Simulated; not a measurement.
## GaN with Ge replacing Ga: Gradients around a point defect

Defect: Ge replacing Ga, cell charge +1, 32 atoms; a supercell of GaN (wurtzite type, P6_3mc) built from a COD entry, with the ions relaxed around the defect (PBE).

```cif
data_Ga15GeN16
_symmetry_space_group_name_H-M 'P3m1'
_symmetry_Int_Tables_number 156
_cell_length_a 6.3600
_cell_length_b 6.3600
_cell_length_c 10.3320
_cell_angle_alpha 90.000
_cell_angle_beta 90.000
_cell_angle_gamma 120.000
loop_
_atom_site_label
_atom_site_type_symbol
_atom_site_symmetry_multiplicity
_atom_site_Wyckoff_symbol
_atom_site_fract_x
_atom_site_fract_y
_atom_site_fract_z
Ge Ge 1 a 0.0000 0.0000 0.9996
Ga2 Ga 1 a 0.0000 0.0000 0.4991
Ga3 Ga 3 d 0.9954 0.4977 0.0015
Ga4 Ga 3 d 0.0001 0.5000 0.4994
Ga9 Ga 3 d 0.1681 0.8319 0.2504
Ga10 Ga 3 d 0.1663 0.8337 0.7467
Ga15 Ga 1 c 0.6667 0.3333 0.2519
Ga16 Ga 1 c 0.6667 0.3333 0.7480
N17 N 1 a 0.0000 0.0000 0.1818
N18 N 1 a 0.0000 0.0000 0.6879
N19 N 3 d 0.9994 0.4997 0.1880
N20 N 3 d 0.0007 0.5004 0.6890
N25 N 3 d 0.1663 0.8337 0.4374
N26 N 3 d 0.1626 0.8374 0.9395
N31 N 1 c 0.6667 0.3333 0.4393
N32 N 1 c 0.6667 0.3333 0.9370
```

One atom of each set is listed.

All values are calculated (DFT, PBE, plane waves and PAW, scalar-relativistic, 420 eV cutoff, Γ-centred 4×4×2 k-points, Fermi–Dirac smearing 0.01 eV, cell charge +1), not measured.

V_zz is the principal component of the electric field gradient with the largest magnitude, η = (V_xx − V_yy)/V_zz and C_Q = eQV_zz/h.

Moments used: Q(73Ge) = -196.0 mb; Q(14N) = 20.44 mb; Q(69Ga) = 171.0 mb.

The last gradient column comes from a run on the pure host: its own cell of 4 atoms at the same lattice, PBE, 12×12×7 k-points, ions relaxed with PBE. Small differences can come from the two k-meshes. Its pressure is 7 GPa.

Question: List the sites by distance from the defect with their parameters.

Answer: The run is not spin-polarised.

| site | atoms alike | distance (Å) | to the next image (Å) | V_zz (10²¹ V/m²) | η | C_Q (MHz) | V_zz (η) in the pure host |
| --- | --- | --- | --- | --- | --- | --- | --- |
| Ge | 1 | 0.00 | 6.36 | -0.76 | 0.00 | 3.59 | Ga 0.42 (0.00) |
| N17 | 1 | 1.88 | 6.63 | 2.67 | 0.00 | 1.32 | 0.024 (0.00) |
| N26 | 3 | 1.90 | 4.93 | 2.65 | 0.21 | 1.31 | 0.024 (0.00) |
| Ga3 | 3 | 3.18 | 3.18 | -3.52 | 0.26 | -14.6 | 0.42 (0.00) |
| Ga9 | 3 | 3.18 | 5.50 | 3.04 | 0.14 | 12.6 | 0.42 (0.00) |
| Ga10 | 3 | 3.19 | 5.52 | 4.33 | 0.02 | 17.9 | 0.42 (0.00) |
| N18 | 1 | 3.22 | 7.11 | -0.027 | 0.00 | -0.013 | 0.024 (0.00) |
| N32 | 1 | 3.73 | 3.73 | -0.34 | 0.00 | -0.167 | 0.024 (0.00) |
| N19 | 3 | 3.73 | 3.73 | 0.24 | 0.53 | 0.121 | 0.024 (0.00) |
| N31 | 1 | 5.84 | 5.84 | 0.19 | 0.00 | 0.094 | 0.024 (0.00) |
| Ga4 | 3 | 6.06 | 6.06 | 1.04 | 0.41 | 4.29 | 0.42 (0.00) |

The nearest sites are listed, then the nearest (where missing) and the farthest of each element: 11 of 16 sites, with |V_zz| up to 1.57 on the others.

Against the pure host, among the host's own atoms, the gradient tensor moves most on Ga10 at 3.19 Å, by 3.92 along its most changed direction (V_zz from 0.42 to 4.33); on Ga4, the farthest listed (6.06 Å), it moves by 0.62. On Ga9 the largest value lies along another axis than in the host, so the two V_zz can't be compared directly.

The impurity has 4 N at 1.88–1.90 Å.

The defect repeats with the cell of 32 atoms, so it feels its images. Ga3, N32, N19, N31 and Ga4 lie about as near to a second image as to the first, so V_zz and η there (zeros too) aren't those beside a lone defect. The relaxation keeps the site symmetry 3m of the start, so the impurity can move only along its axis; a start off the site could end lower. A uniform background compensates the cell's charge. The cell keeps the host's lattice, and with the defect in it the PBE pressure is 8 GPa (in a charged cell this depends on the convention for the mean potential).

Timing: of two timed runs behind this (inputs of 4 to 32 atoms), the shorter took 47 s of wall time and the longer 4 min, on one thread of AMD EPYC 7R43 (Zen 3) or Arm Neoverse N1. Launch command: `dft run input.yaml --threads 1 --pin off --max-ram 3072MiB --backend cpu --events-out ev --progress --plain --runs-dir out`. The machines were shared, and the program was a development build.
